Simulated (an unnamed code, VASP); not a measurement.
**Two plane-wave programs on TiB**

```
CELL_PARAMETERS angstrom
2.45334 2.45334 0.00000
-2.45334 2.45334 0.00000
0.13878 0.13878 4.90668
ATOMIC_POSITIONS crystal
Ti 0.49316 0.00000 0.25020
Ti 0.99316 0.50000 0.75020
B 0.00684 0.00000 0.99980
B 0.50684 0.50000 0.49980
```

Change from the starting cell: shear of c along a, cell held, atoms relaxed: +4.0 %.

Alike in both runs: functional PBEsol; k mesh 12 × 12 × 10; occupations gaussian, width 0.1 eV; no spin polarisation.

The unnamed code relaxed the structure, and its values are those at the end. VASP's run is a single point on that final structure, the one shown.

|  | VASP | unnamed code |
| --- | --- | --- |
| version | VASP 6.6.1 | unnamed code |
| potentials or method | VASP PAW PBE potentials, release 64 (Ti_sv, B) | scalar-relativistic, plane waves, PAW |
| plane-wave cutoff (eV) | 520 | 420 |
| valence electrons in the cell | 30 | 30 |

```tsv
	VASP	unnamed code	unnamed code less VASP
gap on the k mesh at the Fermi level (eV)	none	none	-
pressure (GPa)	0.0	-0.1	-0.06
```

A gap of «none» marks a metal or a gap that the smearing closes. With one functional, cell and mesh, what is left measures potentials, basis and numerics. The unnamed code warned: «stress_scf_threshold_loose».

Caveats: the PAW data sets were made with another functional, which shifts forces and pressure a little (VASP).
